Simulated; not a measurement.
# Ti2AlC: properties at the relaxed cell

The task here is to estimate one member of a computed series from the others.

Computed with an electronic-structure code (DFT PBE, scalar-relativistic, plane waves, PAW, unless a step's input says otherwise).

1 further run of the same task is left out (set aside as unsound or not needed).

## The structure to begin with

It takes space group P6_3/mmc (No. 194, hexagonal). The conventional cell has a = 3.066 Å, b = 3.066 Å, c = 13.740 Å, α = 90.00°, β = 90.00°, γ = 120.00°. Around Ti (site symmetry 3m) lie 3 C at 2.11 Å. Al (site symmetry -6m2) has 6 Ti at 2.89 Å and 6 Al at 3.07 Å as nearest neighbours. C (site symmetry -3m) is surrounded by 6 Ti at 2.11 Å.

As a file:

```cif
data_structure
_symmetry_space_group_name_H-M 'P6_3/mmc'
_symmetry_Int_Tables_number 194
_cell_length_a 3.0661
_cell_length_b 3.0661
_cell_length_c 13.7396
_cell_angle_alpha 90.000
_cell_angle_beta 90.000
_cell_angle_gamma 120.000
_cell_volume 111.86
loop_
_atom_site_label
_atom_site_type_symbol
_atom_site_symmetry_multiplicity
_atom_site_Wyckoff_symbol
_atom_site_fract_x
_atom_site_fract_y
_atom_site_fract_z
_atom_site_occupancy
Ti1 Ti 4 f 0.33333 0.66667 0.08334 1
Al1 Al 2 d 0.33333 0.66667 0.75000 1
C1 C 2 a 0.00000 0.00000 0.00000 1
```

It goes back to an entry of the Materials Project, which need not be the stable form.

This cell was relaxed beforehand with the same method: volume 13.98 Å³/atom, gap on the mesh none (metal).

Set-up of the first run:

Input file input.yaml:

```yaml
crystal:
  lattice:
    - [3.0660820361, 0.0, 0.0]
    - [-1.533041018, 2.6553049334, 0.0]
    - [0.0, 0.0, 13.7395905594]
  atoms:
    - { symbol: Ti, position: [0.3333333333, 0.6666666667, 0.0833421476] }
    - { symbol: Ti, position: [0.6666666667, 0.3333333333, 0.5833421476] }
    - { symbol: Ti, position: [0.6666666667, 0.3333333333, 0.9166578524] }
    - { symbol: Ti, position: [0.3333333333, 0.6666666667, 0.4166578524] }
    - { symbol: Al, position: [0.3333333333, 0.6666666667, 0.75] }
    - { symbol: Al, position: [0.6666666667, 0.3333333333, 0.25] }
    - { symbol: C, position: [0.0, 0.0, 0.0] }
    - { symbol: C, position: [0.0, 0.0, 0.5] }
basis:
  ecutwfc: 420
kpoints:
  mp_grid: { grid: [15, 15, 4] }
  band_path:
    path:
      - [[0.0, 0.0, 0.0], [0.5, 0.0, 0.0], [0.33333333, 0.33333333, 0.0], [0.0, 0.0, 0.0], [0.0, 0.0, 0.5], [0.5, 0.0, 0.5], [0.33333333, 0.33333333, 0.5], [0.0, 0.0, 0.5]]
      - [[0.5, 0.0, 0.5], [0.5, 0.0, 0.0]]
      - [[0.33333333, 0.33333333, 0.5], [0.33333333, 0.33333333, 0.0]]
    npoints: 14
hamiltonian:
  xc: pbe
scf:
  occupations: { method: gaussian, width: 0.1 }
  n_extra_bands: 20
output:
  forces: true
  stress: true
  eigenvalues: true
  populations: true
  dos: { projected: true, de: 0.02, nscf_kmesh: { grid: [23, 23, 6] } }
  bader: true
  write_density: true
  write_potential: true
  elf: true
  volumetric_format: npy
```

Launch:

```bash
> dft run input.yaml --threads 4 --pin off --max-ram 10240MiB --backend cpu --events-out ev --progress --plain --runs-dir out
```

Among the steps run: Electronic structure at the relaxed geometry; The cell under PBEsol; The cell under LDA; The cell under PBE+D3(BJ).

One table of the session follows, with a row left open; its other results are not shown here.

It belongs to the step «Relaxed cells side by side». 

| functional | a (Å) | b (Å) | c (Å) | volume (Å³/atom) |
| --- | --- | --- | --- | --- |
| PBE | 3.066 | 3.066 | 13.740 | 13.98 |
| PBEsol | ? | ? | ? | ? |
| LDA | 3.014 | 3.014 | 13.508 | 13.29 |
| PBE+D3(BJ) | 3.030 | 3.030 | 13.562 | 13.48 |

Q: Estimate the row for PBEsol from the others.

As computed: a (Å): 3.038; b (Å): 3.038; c (Å): 13.634; volume (Å³/atom): 13.62. In the column «a (Å)» it lies between PBE+D3(BJ) (3.030) and PBE (3.066).

Wall time of the runs with 8 atoms in the input, where recorded: PBE cell relaxation, 15 s; PBE+D3(BJ) cell relaxation, 18 s; PBEsol cell relaxation, 20 s; PBE single point, 22 s; LDA cell relaxation, 25 s. They ran on 4 threads of Intel Xeon 6975P-C (Granite Rapids). This isn't a like-for-like benchmark. The hosts were shared, so the times are rough. The program was a development build.
